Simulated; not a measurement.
The system is MnRh.

```
Rh Mn
1.0
     3.04400    0.00000    0.00000
     0.00000    3.04400    0.00000
     0.00000    0.00000    3.04400
Rh Mn
1 1
Direct
  0.50000 0.50000 0.50000
  0.00000 0.00000 0.00000
```

Base run:

```yaml
Program: an electronic-structure code
Functional: PBE
Potentials_or_basis: built-in PAW
Cutoff: "420 eV (not typed: the program's choice for these potentials)"
k_mesh: 7 × 7 × 7
Occupations: fermi-dirac, width 0.05 eV
Spin: collinear spin, ferromagnetic start
Starting_moments: "[0.3, 2.0] μB"
Fixed_moment: 2.3 μB
```

Its results: pressure -9.3 GPa; site moments Rh -0.26; Mn +2.55 μB.

Q: After a change of settings the same cell gave: pressure -5.2 GPa; site moments Rh +0.18; Mn +3.18 μB. Which change was it?
A. fixed moment from 2.3 μB to 6.9 μB; moments at the start from [0.3, 2.0] to [0.9, 6.0]
B. fixed moment from 2.3 μB to 3.4 μB; moments at the start from [0.3, 2.0] to [0.44, 2.96]
C. fixed moment from 2.3 μB to 5.8 μB; moments at the start from [0.3, 2.0] to [0.76, 5.04]
D. fixed moment from 2.3 μB to 1.1 μB; moments at the start from [0.3, 2.0] to [0.14, 0.96]

A: B.

Caveats: the total moment is fixed, so each spin has its own Fermi level; the thresholds are loose for stress; the starting moments weren't kept (some runs).

Timing: 7 timed runs behind this (PBE single point; inputs of 2 atoms) needed 1.4 to 2.1 s of wall time each (median 1.6 s), on 2 threads of Arm Neoverse V1. Launch command: `dft run input.yaml --threads 2 --pin off --max-ram 5632MiB --backend cpu --events-out ev --progress --plain --runs-dir out`. The hosts were shared, so the times are rough. The program was a development build.
